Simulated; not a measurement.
The system is MnSe.

```
Se Mn
1.0
     0.00000    2.73429    2.73429
     2.73429    0.00000    2.73429
     2.73429    2.73429    0.00000
Se Mn
1 1
Direct
  0.50000 0.50000 0.50000
  0.00000 0.00000 0.00000
```

The cell is a database's computed one.

| Item | Value |
| --- | --- |
| Program | unnamed code |
| Task | single point |
| Functional | PBEsol |
| Potentials or basis | all-electron LAPW, scalar-relativistic |
| Cutoff | 232 eV (chosen from the basis error) |
| Basis error allowed | 0.001 eV/atom |
| k mesh | 8 × 8 × 8 |
| Occupations | fermi-dirac, width 0.05 eV |
| Spin | collinear spin, ferromagnetic start |
| Starting moments | [0.0, 4.0] μB |

On this cell: pressure -6.2 GPa; largest force zero by symmetry; net moment 4.69 μB per cell; site moments Se +0.12; Mn +4.40 μB; band gap on the k mesh none (metal or under the smearing width).

The same run follows on a disturbed copy (atoms moved at random, drawn with an rms of 0.05 Å):

```
Se Mn
1.0
     0.00000    2.73429    2.73429
     2.73429    0.00000    2.73429
     2.73429    2.73429    0.00000
Se Mn
1 1
Direct
  0.49184 0.49305 0.52051
  0.00102 0.01316 0.98315
```

Question: What does the disturbed cell give?

Answer: The energy (extrapolated to zero smearing) moves by +7.3 meV/atom; pressure -5.8 GPa; largest force 0.240 eV/Å; net moment 4.70 μB per cell; site moments Se +0.11; Mn +4.37 μB; band gap on the k mesh none (metal or under the smearing width).

Forces on the atoms (eV/Å):
```
Se  -0.091 -0.153  0.160
Mn   0.091  0.153 -0.160
```

Stress tensor (GPa, compression positive):
```
-6.00 -0.01  0.01
-0.01 -5.70  0.02
 0.01  0.02 -5.66
```

Caveats: a cell with one magnetic atom can't hold antiferromagnetic order, which such compounds often take; semilocal functionals often make such compounds metallic where correlation or magnetic order opens a gap, which also shifts bond lengths.

Time and hardware: of two timed runs behind this (PBEsol single point; inputs of 2 atoms), the shorter took 8.7 s of wall time and the longer 2 min, on 2 threads of Arm Neoverse V2. Launch command: `dft run input.yaml --threads 2 --pin off --max-ram 6144MiB --backend cpu --events-out ev --progress --plain --runs-dir out`. The hosts were shared with other jobs. The program was a development build.
